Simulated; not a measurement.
## ZrO2: band structure with r2SCAN

Crystal: ZrO2.

```xyz
9
Lattice="5.4206 0.0000 0.0000 -1.9381 5.0684 0.0000 -1.7099 -2.4858 4.8866" Properties=species:S:1:pos:R:3 pbc="T T T"
Zr    2.7103    0.0000    0.0000
Zr    1.2618    2.8994    2.4417
Zr    0.5109   -0.3168    2.4449
O    -0.2266    3.6168    1.1261
O     4.1879   -0.5494    1.3953
O     0.0888    1.3992    3.4798
O    -2.4152    3.1320    3.4912
O     1.6838    1.1833    1.4068
O     1.9992   -1.0342    3.7605
```

The cell comes from a database or a generator and needn't be the stable form of this composition.

```json
{
  "Program": "unnamed code",
  "Task": "band structure",
  "Functional": "r2SCAN",
  "Potentials or basis": "built-in PAW",
  "Cutoff": "500 eV (not typed: the program's choice for these potentials)",
  "k mesh": "5 × 5 × 5",
  "Occupations": "fermi-dirac, width 0.05 eV",
  "Spin": "no spin polarisation",
  "Path": "[[\"X\", \"G\", \"Y\"], [\"L\", \"G\", \"Z\"], [\"N\", \"G\", \"M\"], [\"R\", \"G\"]]",
  "Points for each segment of the path": "10"
}
```

| Item | Value |
| --- | --- |
| Pressure | -0.2 GPa |
| Largest force | 0.024 eV/Å |
| Band gap on the k mesh | 4.62 eV, indirect (least direct gap 5.00 eV) |
| Band gap along the path | 4.59 eV, indirect (least direct gap 4.99 eV) |

Forces in eV/Å, atoms in the order of the input:
```
Zr   0.000  0.000  0.000
Zr  -0.023  0.006  0.001
Zr   0.023 -0.006 -0.001
O    0.008  0.013  0.011
O   -0.003 -0.007  0.017
O    0.020  0.005 -0.009
O    0.003  0.007 -0.017
O   -0.020 -0.005  0.009
O   -0.008 -0.013 -0.011
```

Stress tensor (GPa, compression positive):
```
-0.23  0.00  0.09
 0.00 -0.28  0.09
 0.09  0.09 -0.18
```

Levels at the corners of the path, in eV from the valence-band top:
```csv
point,band 34,band 35,band 36,band 37,band 38,band 39
X,-0.56,-0.44,-0.39,5.16,5.32,5.62
Γ,-0.42,-0.08,0.00,5.04,5.45,5.71
Y,-0.72,-0.38,-0.15,5.16,5.47,5.79
L,-0.49,-0.41,-0.13,4.99,5.31,5.48
Γ,-0.42,-0.08,0.00,5.04,5.45,5.71
Z,-0.49,-0.40,-0.13,4.99,5.33,5.45
N,-0.61,-0.47,-0.42,5.00,5.22,5.82
Γ,-0.42,-0.08,0.00,5.04,5.45,5.71
M,-0.56,-0.44,-0.39,5.15,5.30,5.62
R,-0.51,-0.43,-0.40,4.59,5.39,5.48
Γ,-0.42,-0.08,0.00,5.04,5.45,5.71
```

It took 26 s on 4 threads of Arm Neoverse V1 (shared host), peak memory 1 GiB.

Caveat: the PAW data sets come from PBE, with cores solved anew for the run's functional, which leaves a small shift of forces and pressure. r2SCAN opens gaps a little over a GGA but as a rule still falls short of measured ones.
